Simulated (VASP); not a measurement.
Runs of VASP 6.6.1 on SrHfO3. The structure is cubic, space group Pm-3m (No. 221). The conventional cell has a = 4.095 Å, b = 4.095 Å, c = 4.095 Å, α = 90.00°, β = 90.00°, γ = 90.00°. Around Sr (site symmetry m-3m) lie 12 O at 2.90 Å. Hf (site symmetry m-3m) is surrounded by 6 O at 2.05 Å. Around O (site symmetry 4/mmm) lie 2 Hf at 2.05 Å. The cell comes from a database or a generator and needn't be the stable form of this composition.

```csv
potentials or basis,k mesh,cutoff (eV),smearing,gap on the mesh (eV),pressure (GPa)
"VASP PAW PBE potentials, release 64 (Sr_sv, Hf_pv, O)",6 × 6 × 6,520,gaussian 0.5 eV,3.69,0.1
"VASP PAW PBE potentials, release 64 (Sr_sv, Hf_pv, O_h)",6 × 6 × 6,900,gaussian 0.02 eV,3.69,-0.3
"VASP PAW PBE potentials, release 64 (Sr_sv, Hf_pv, O)",8 × 8 × 8,520,gaussian 0.02 eV,3.69,0.1
"VASP PAW PBE potentials, release 64 (Sr_sv, Hf_pv, O)",6 × 6 × 6,700,gaussian 0.02 eV,3.69,(a)
```

Alike in all rows: task single point; level PBEsol; no spin polarisation; cell as given.

Question: Fill in the values left out.

Answer: (a) 0.0.

Caveats: the PAW data sets were made with another functional, which shifts forces and pressure a little; spin-orbit coupling is left out, which moves the levels of the heavy elements; the cutoff is under 1.25 times the usual one of these potentials, so pressure, stress and relaxed cells hold a basis-set (Pulay) error (some runs).

A k mesh can miss the band edges, and the runs leave out spin-orbit coupling on Hf, Sr.

Time and hardware: 4 timed runs behind this (PBEsol single point; inputs of 5 atoms) needed 20 to 55 s of wall time each, on one MPI rank of Intel Xeon Platinum 8559C (Emerald Rapids). Launch command: `mpirun -np 1 vasp_std > vasp.out`. The hosts were shared with other jobs, which can slow a run.
